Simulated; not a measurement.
Th7Rh3: do the settings matter for the field gradients?

This input was run with an electronic-structure code:

```yaml
crystal:
  lattice:
    - [10.028, 0.0, 0.0]
    - [-5.014, 8.6845027492, 0.0]
    - [0.0, 0.0, 6.293]
  atoms:
    - { symbol: Th, position: [0.544, 0.456, 0.03] }
    - { symbol: Th, position: [0.088, 0.544, 0.53] }
    - { symbol: Th, position: [0.544, 0.088, 0.03] }
    - { symbol: Th, position: [0.456, 0.544, 0.53] }
    - { symbol: Th, position: [0.912, 0.456, 0.03] }
    - { symbol: Th, position: [0.456, 0.912, 0.53] }
    - { symbol: Th, position: [0.3333333333, 0.6666666667, 0.06] }
    - { symbol: Th, position: [0.6666666667, 0.3333333333, 0.56] }
    - { symbol: Th, position: [0.126, 0.874, 0.25] }
    - { symbol: Th, position: [0.252, 0.126, 0.75] }
    - { symbol: Th, position: [0.126, 0.252, 0.25] }
    - { symbol: Th, position: [0.874, 0.126, 0.75] }
    - { symbol: Th, position: [0.748, 0.874, 0.25] }
    - { symbol: Th, position: [0.874, 0.748, 0.75] }
    - { symbol: Rh, position: [0.815, 0.185, 0.31] }
    - { symbol: Rh, position: [0.63, 0.815, 0.81] }
    - { symbol: Rh, position: [0.815, 0.63, 0.31] }
    - { symbol: Rh, position: [0.185, 0.815, 0.81] }
    - { symbol: Rh, position: [0.37, 0.185, 0.31] }
    - { symbol: Rh, position: [0.185, 0.37, 0.81] }
kpoints:
  mp_grid: { grid: [4, 4, 5] }
scf:
  occupations: { method: fixed }
  max_iter: 80
hamiltonian:
  xc: pbe
  pseudopotentials: { kind: paw }
output:
  forces: true
  stress: true
  populations: true
  efg: { contact_densities: true }
```

It converged. Of its output the block on the nuclei alone is shown, without the SCF iterations, energies, forces and stress (one atom of each set):

```
--- PAW observables at the nuclei: V_zz in 10²¹ V/m², potentials from the cell's mean, atoms counted from 1 ---
  atom   1  Th V_zz =   +19.823315   η = 0.2842   by run symmetry: allowed
            electrostatic potential = -20422.278466 V   contact ρ = 31075045.620066 e/Å³
  atom   7  Th V_zz =    -0.256207   η = 0.0000   by run symmetry: allowed
            electrostatic potential = -20422.434789 V   contact ρ = 31075010.499649 e/Å³
  atom   9  Th V_zz =   +16.417731   η = 0.2227   by run symmetry: allowed
            electrostatic potential = -20422.332903 V   contact ρ = 31075047.482011 e/Å³
  atom  15  Rh V_zz =    +9.062375   η = 0.2565   by run symmetry: allowed
            electrostatic potential = -7026.409128 V   contact ρ = 789914.451899 e/Å³
```

(1) Can these gradients be trusted, and how do they compare with a run on standard settings?

Results:

(1) No. Against the standard input the change is `scf.occupations`: {method: fermi_dirac, width: 0.05} → {method: fixed}; `scf.max_iter`: not typed → 80. A site carries the number of its first atom; V_zz in 10²¹ V/m².

```
site  V_zz standard  η standard  V_zz here  η here
 Th1          19.52        0.32      19.82    0.28
 Th7          -0.45        0.00      -0.26    0.00
 Th9          16.45        0.23      16.42    0.22
  Rh           8.86        0.31       9.06    0.26
```

The largest change of V_zz is on Th1, from 19.52 to 19.82. In per cent, |V_zz| changes by 0 to +2 on Th, +2 on Rh (all sites that start above 2). SCF iterations: 8 and 9. New warnings: band overlap at count, metallic iterate, unresolved pair at count. The changed input holds fixed occupations, which suit only a cell with a gap, so its numbers aren't properties of the crystal.

On the reference run: The largest force is 0.3 eV/Å, so the atoms aren't at the calculated equilibrium and relaxing them would move these values. With no gap above 0.1 eV, as in a metal, the gradients converge slowly in k; expect changes of a tenth or more on a denser mesh. Spin–orbit coupling is left out, which shifts gradients on Th by tens of per cent. With these PAW files V_zz is typically within 2 to 3 % of all-electron values, but misses above 10 % occur on Rh.

Of two timed runs behind this (inputs of 20 atoms), the shorter took 2.4 min of wall time and the longer 2.5 min, on one thread of Intel Xeon Platinum 8375C (Ice Lake). Launch command: `dft run input.yaml --threads 1 --pin off --max-ram 3072MiB --backend cpu --events-out ev --progress --plain --runs-dir out`. The hosts were shared with other jobs. The program was a development build.
